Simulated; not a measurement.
# TiO2: the effect of functional

Crystal: TiO2.

```
Ti O
1.0
     4.59984    0.00000    0.00000
     0.00000    4.59984    0.00000
     0.00000    0.00000    2.95921
Ti O
2 4
Cartesian
  0.0000 0.0000 1.4796
  2.2999 2.2999 0.0000
  1.3998 1.3998 1.4796
  0.9001 3.6997 0.0000
  3.6997 0.9001 0.0000
  3.2000 3.2000 1.4796
```

The cell is a database's computed one.

Alike in all runs:

- Program: an electronic-structure code
- Task: band structure
- Potentials or basis: all-electron LAPW, scalar-relativistic
- Cutoff: 379 eV (chosen from the basis error)
- Basis error allowed: 0.002 eV/atom
- k mesh: 6 × 6 × 9
- Occupations: fermi-dirac, width 0.05 eV
- Spin: no spin polarisation

```tsv
functional	gap on the mesh (eV)	pressure (GPa)	largest force (eV/Å)
PBEsol	1.82	-2.8	0.07
LDA	1.78	-8.8	0.13
r2SCAN	?	?	?
```

Q: What does the run with functional r2SCAN give?

A: gap on the mesh 2.19 eV; pressure -1.1 GPa; largest force 0.06 eV/Å.

Runs at the PBE level aren't shown here.

Wall time of the runs with 6 atoms in the input: LDA band structure, 8.5 s; PBEsol band structure, 8.7 s; r2SCAN band structure, 9.7 s. They ran on 4 threads of AMD EPYC 9R45 (Zen 5). This isn't a like-for-like benchmark. The hosts were shared, so the times are rough. The program was a development build.
